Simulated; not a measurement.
The system is LaI2.

```
La I
1.0
    -1.96100    1.96100    6.98500
     1.96100   -1.96100    6.98500
     1.96100    1.96100   -6.98500
La I
1 2
Cartesian
  0.0000 0.0000 0.0000
  0.0000 0.0000 8.8710
  0.0000 0.0000 5.0991
```

```yaml
Program: an electronic-structure code
Task: relaxation of cell and atoms
Functional: LDA
Potentials_or_basis: built-in PAW
Cutoff: "420 eV (not typed: the program's choice for these potentials)"
k_mesh: 10 × 10 × 10
Occupations: fermi-dirac, width 0.05 eV
Spin: no spin polarisation
Hubbard_terms: La f U = 1 eV
```

At the start: volume 35.81 Å³/atom.

Problem. Where does the relaxation end?

Solution. It ends after 6 steps and the volume is 33.70 Å³/atom (-5.9 %); space group I4/mmm (No. 139, to 0.05 Å).

Step by step:
| step | energy change (eV) | largest force (eV/Å) | volume (Å³) |
| --- | --- | --- | --- |
| 1 | 0.0000 | 0.2504 | 107.44 |
| 2 | -0.0410 | 0.1653 | 101.59 |
| 3 | -0.0457 | 0.0428 | 101.12 |
| 4 | -0.0463 | 0.0056 | 101.32 |
| 5 | -0.0464 | 0.0020 | 101.11 |
| 6 | -0.0454 | 0.0020 | 101.11 |

Final structure:
```
CELL_PARAMETERS angstrom
-1.92400 1.92400 6.82816
1.92400 -1.92400 6.82816
1.92400 1.92400 -6.82816
ATOMIC_POSITIONS crystal
La 0.00000 0.00000 0.00000
I 0.63584 0.63584 0.00000
I 0.36416 0.36416 0.00000
```

Caveat: the magnetic or orbital state may not be the lowest; the plane-wave basis is chosen anew once the cell has moved, so the energies of steps on either side of that aren't comparable; an odd number of electrons without spin polarisation forces a metal; a magnetic or distorted state may lie lower; U without spin polarisation on a metal has little footing; the PAW data sets come from PBE, with cores solved anew for the run's functional, which leaves a small shift of forces and pressure.

The LDA+U cell relaxation behind this (3 atoms in its input) took 87 s of wall time on 2 threads of Arm Neoverse V1, with a peak memory of 0.79 GiB. The command was `dft run input.yaml --threads 2 --pin off --max-ram 5632MiB --backend cpu --events-out ev --progress --plain --runs-dir out`. The host was shared, so the time is rough. The program was a development build.
